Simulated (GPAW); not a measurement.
Here is a GPAW 26.7.0 calculation.

Contents of run.py:

```python
from ase.filters import FrechetCellFilter
from ase.io import read, write
from ase.optimize import BFGS
from gpaw import GPAW, PW

atoms = read('TaRu.xyz')

calc = GPAW(mode=PW(600),
            xc='MGGA_X_TPSS+MGGA_C_TPSS',
            kpts={'size': (7, 7, 7), 'gamma': True},
            occupations={'name': 'fermi-dirac', 'width': 0.05},
            nbands=28,
            convergence={'density': 1e-05, 'energy': 1e-05},
            eigensolver='davidson',
            maxiter=150,
            txt='gpaw.txt')
atoms.calc = calc
opt = BFGS(FrechetCellFilter(atoms), trajectory='relax.traj', logfile='-')
done = opt.run(fmax=0.02, steps=60)
calc.write('gs.gpw')
write('result.traj', atoms)
print('Converged:', done)
print('Cell:', atoms.cell.cellpar().round(4))
print('Volume:', round(atoms.get_volume(), 4))
print(atoms.get_scaled_positions().round(5))
```

Contents of TaRu.xyz:

```xyz
2
Lattice="3.1870000000 0.0000000000 0.0000000000 0.0000000000 3.1870000000 0.0000000000 0.0000000000 0.0000000000 3.1870000000" Properties=species:S:1:pos:R:3 pbc="T T T"
Ta     1.5935000000      1.5935000000      1.5935000000
Ru     0.0000000000      0.0000000000      0.0000000000
```

Potentials or basis: GPAW PAW data sets (gpaw-data 1.2.1), pw.

Run with:

```bash
$ OMP_NUM_THREADS=1 python run.py
```

(1) What does it give for the band gap on the k mesh?

(2) What does it give for the space group after relaxing (to 0.05 Å)?

(3) What does it give for the relaxed volume?

(4) Estimate the relaxed cell.

## Answers

(1) none (metal or under the smearing width).

(2) Pm-3m (No. 221).

(3) 15.66 Å³/atom.

(4) a = 3.152 Å, b = 3.152 Å, c = 3.152 Å, α = 90.00°, β = 90.00°, γ = 90.00°.

Caveat: the real-space grid changes only in steps as the cell moves; the PAW data sets were made with another functional, which shifts forces and pressure a little.

Time and hardware: the TPSS cell relaxation behind this (2 atoms in its input) took 2.2 min (wall time) on one thread of Arm Neoverse V1. The host was shared with other jobs, which can slow a run.
